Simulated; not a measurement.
SrFe$_{2}$As$_{2}$: reading a single point

```xyz
5
Lattice="-2.8163 2.7856 0.0000 0.0000 2.7856 6.2081 2.8163 2.7856 0.0000" Properties=species:S:1:pos:R:3 pbc="T T T"
Sr    0.0000    0.0000    0.0000
Fe   -1.4082    4.1784    3.1041
Fe    1.4082    4.1784    3.1041
As    0.0000    5.5712    4.4847
As    0.0000    2.7856    1.7234
```

Method: PBE, no spin polarisation; PAW, plane waves to 420 eV, 8×8×8 Γ-centred mesh, fermi-dirac occupations (width 0.1 eV), atoms fixed.

Question: Is the cell too large or too small?

Answer: The pressure is -7.2 GPa (compression positive), so with the atoms held at these fractions the cell would first shrink; the forces are large, so a full relaxation may end otherwise. The principal stresses -7.9, -7.4, -6.3 GPa differ, so its shape would change too.

Question: Is it stable against the elements?

Answer: -0.47 eV an atom against the elements' usual phases (free molecules for gases, crystals otherwise, with no correction for O₂ or N₂), so it is bound against them; other compounds may still compete. Relaxing would lower it.

Question: Where is the largest force?

Answer: The largest is on As4 (and as large on other atoms): 1.52 eV/Å, components (0.00, 0.00, -1.52). It makes 55° with the line to a nearest neighbour, Fe2 at 2.41 Å.

Question: What happens at the Fermi level?

Answer: It is a metal, with about 4.9 states/eV a cell as the mean within 0.25 eV of the Fermi level, mostly Fe d (83 %).

Origin: a database entry at a rescaled volume. Caveats: no spin polarisation, so a magnetic state may lie lower; atoms or cell far from equilibrium.

Timing: the run behind this (5 atoms in its input) needed 68 s of wall time on one thread (processor not recorded). Command: `dft run input.yaml --threads 1 --pin off --max-ram 2560MiB --backend cpu --events-out ev --progress --plain --runs-dir out`. The program was a development build.
